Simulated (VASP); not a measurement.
## LuSb: single point with PBEsol

LuSb:

```
CELL_PARAMETERS angstrom
0.00000 3.03933 3.03933
3.03933 0.00000 3.03933
3.03933 3.03933 0.00000
ATOMIC_POSITIONS crystal
Lu 0.00000 0.00000 0.00000
Sb 0.50000 0.50000 0.50000
```

The cell is a database's computed one.

```
Program             : VASP 6.6.1
Task                : single point
Functional          : PBEsol
Potentials or basis : VASP PAW PBE potentials, release 64 (Lu, Sb)
Cutoff              : 520 eV
k mesh              : 8 × 8 × 8
Occupations         : gaussian, width 0.1 eV
Spin                : no spin polarisation
```

```yaml
Pressure: -2.2 GPa
Band_gap_on_the_k_mesh: none (metal or under the smearing width)
```

Levels at points of the mesh, in eV from the Fermi level:
```tsv
k point	band 12	band 13	band 14	band 15	band 16	band 17	band 18	band 19
(0.00, 0.00, 0.00)	-5.26	0.85	0.85	0.85	1.18	1.18	1.18	1.92
(0.50, 0.00, 0.00)	-5.24	-4.89	-1.83	-1.83	3.09	3.22	3.22	3.34
(0.50, 0.50, 0.00)	-5.27	-3.33	-0.90	-0.90	-0.52	1.59	2.86	3.99
```

Run time: 31 s on 1 thread of Intel(R) Xeon(R) Platinum 8259CL CPU @ 2.50GHz (Skylake/Cascade Lake) (shared host), peak memory 0.2 GiB.

Caveat: the PAW data sets were made with another functional, which shifts forces and pressure a little. Spin-orbit coupling is left out, which matters for the levels of Lu, Sb.
